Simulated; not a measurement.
# Bands of ScAs

```yaml
crystal:
  lattice:
    - [0.00000, 2.74350, 2.74350]
    - [2.74350, 0.00000, 2.74350]
    - [2.74350, 2.74350, 0.00000]
  atoms:
    - { symbol: Sc, position: [0.00000, 0.00000, 0.00000] }
    - { symbol: As, position: [0.50000, 0.50000, 0.50000] }
```

Atoms are numbered in the order listed.

Conventional cell: a = 5.487 Å, b = 5.487 Å, c = 5.487 Å, α = 90.00°, β = 90.00°, γ = 90.00°. Sc (atom 1) has 6 As at 2.74 Å as nearest neighbours. As (atom 2) has 6 Sc at 2.74 Å as nearest neighbours.

The cell comes from COD entry 9008711, which wasn't checked; take it as a given geometry. It differs from other determinations.

Theory: DFT, LDA, all-electron LAPW, scalar-relativistic.

The runs use a Γ-centred 10×10×10 k mesh, Fermi–Dirac smearing of 0.03 eV, basis error target 0.5 meV/atom, no spin polarisation.

Points in fractions of the reciprocal vectors of this cell: Γ (0, 0, 0), X (0.5, 0, 0.5), U (0.625, 0.25, 0.625), K (0.375, 0.375, 0.75), L (0.5, 0.5, 0.5), W (0.5, 0.25, 0.75). The path joins them by straight lines in the order Γ–X–U–K–Γ–L–W–X; legs that retrace an earlier one aren't tabulated. Energies are in eV from the Fermi level.

(1) List the levels at X between -14 and 0.5 eV.

(2) List the levels at K between -14 and 0.5 eV.

(3) List the levels at L between -14 and 0.5 eV.

(4) What is the band gap?

Results:

(1) -10.17, -3.67, -0.97 (×2), -0.60.

(2) -10.02, -3.35, -3.11, -1.57.

(3) -10.04, -4.84, -1.97 (×2).

(4) none: bands cross the Fermi level, a metal.

Run time: the run behind this (2 atoms in its input) needed 23 s on one thread of Arm Neoverse V2, with a peak memory of 0.33 GiB. Launch command: `dft run input.yaml --threads 1 --pin off --max-ram 3072MiB --backend cpu --events-out ev --progress --plain --runs-dir out`. The host was shared, so the time is rough. The program was a development build.
